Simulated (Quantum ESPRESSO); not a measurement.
## CeO2 under changes of volume

One of the cells (13.175 Å³/atom); the others are scaled copies at fixed shape and fractional positions:

```xyz
3
Lattice="0.0000 2.7037 2.7037 2.7037 0.0000 2.7037 2.7037 2.7037 0.0000" Properties=species:S:1:pos:R:3 pbc="T T T"
Ce    0.0000    0.0000    0.0000
O     4.0555    4.0555    4.0555
O     1.3518    1.3518    1.3518
```

```yaml
Program: Quantum ESPRESSO 7.5
Functional: PBE
Dispersion: D3(BJ)
Potentials_or_basis: SSSP 1.3 efficiency PBE
Cutoff: 748 eV
Density_cutoff: 5987 eV
k_mesh: 9 × 9 × 9
Occupations: fermi-dirac, width 0.05 eV
Spin: collinear spin, ferromagnetic start
Starting_moments: "[1.0, 0.0, 0.0] μB"
```

```tsv
volume (Å³/atom)	energy over the lowest point (meV/atom)	pressure (GPa)	gap on the mesh (eV)
12.385	54.82	17.6	2.20
12.648	29.86	12.5	2.14
12.912	12.94	7.8	2.08
13.175	?	?	?
13.439	0.00	0.0	1.96
13.702	2.61	-3.4	1.90
13.966	10.44	-6.4	1.84
```

Question: What does the run at 13.175 Å³/atom give?

Answer: Energy over the lowest point 3.22 meV/atom; pressure 3.7 GPa; gap on the mesh 2.02 eV.

Worked out: A Birch-Murnaghan fit of order 3 (a polynomial in V^(-2/3)) to the other rows has its minimum at 13.45 Å³/atom with B0 = V·E''(V) = 180 GPa and B' = 4.5. It gives 3.24 meV/atom at 13.175 Å³/atom, against the run's 3.22, and -dE/dV = 3.9 GPa, against 3.7. A straight line through the other rows of the gap, of slope -3 eV per unit of ln V, gives 2.02 eV, against the run's 2.02.

Energies are extrapolated to zero smearing.

Caveats: the magnetic or orbital state may not be the lowest; spin-orbit coupling is left out, which moves the levels of the heavy elements; an odd mesh through Γ misses points on the zone boundary, where band edges often lie; without U or exact exchange the f levels are misplaced, which can shift volumes.

Run times: 7 timed runs behind this (PBE+D3(BJ) single point; inputs of 3 atoms) took 1.8 to 2.8 min of wall time each (median 2.1 min), on one thread of Intel Xeon Platinum 8488C (Sapphire Rapids). Launch command: `OMP_NUM_THREADS=1 pw.x -in pw.in > pw.out`. The hosts were shared, so the times are rough.
